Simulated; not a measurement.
Mn3Si, 4 atoms in the cell. The structure is cubic, space group Fm-3m (No. 225). Conventional cell: a = 5.722 Å, b = 5.722 Å, c = 5.722 Å, α = 90.00°, β = 90.00°, γ = 90.00°. Mn (site symmetry -43m) has 4 Mn at 2.48 Å and 4 Si at 2.48 Å as nearest neighbours. Around Mn (site symmetry m-3m) lie 8 Mn at 2.48 Å. Si (site symmetry m-3m) has 8 Mn at 2.48 Å as nearest neighbours. 

```yaml
Program: an electronic-structure code
Task: relaxation of cell and atoms
Functional: PBE
Dispersion: D4
Potentials_or_basis: built-in PAW
Cutoff: "420 eV (not typed: the program's choice for these potentials)"
k_mesh: 8 × 8 × 8
Occupations: fermi-dirac, width 0.05 eV
Spin: collinear spin, ferromagnetic start
Starting_moments: "[4.0, 4.0, 4.0, 0.0] μB"
```

Potentials or basis: built-in PAW.

The run is started by

```console
$ dft run input.yaml --threads 2 --pin off --max-ram 5632MiB --backend cpu --events-out ev --progress --plain --runs-dir out
```

Hardware: 2 threads of Intel(R) Xeon(R) Platinum 8375C CPU @ 2.90GHz (Ice Lake) (shared host).

Problem. How long does it take, and how much memory?

Solution. Wall time 15 s on 2 threads of Intel(R) Xeon(R) Platinum 8375C CPU @ 2.90GHz (Ice Lake), on a shared host, peak memory 0.47 GiB. Counts: scf iterations 62, plane waves 869, k points 29, bands 37, ion steps 5.
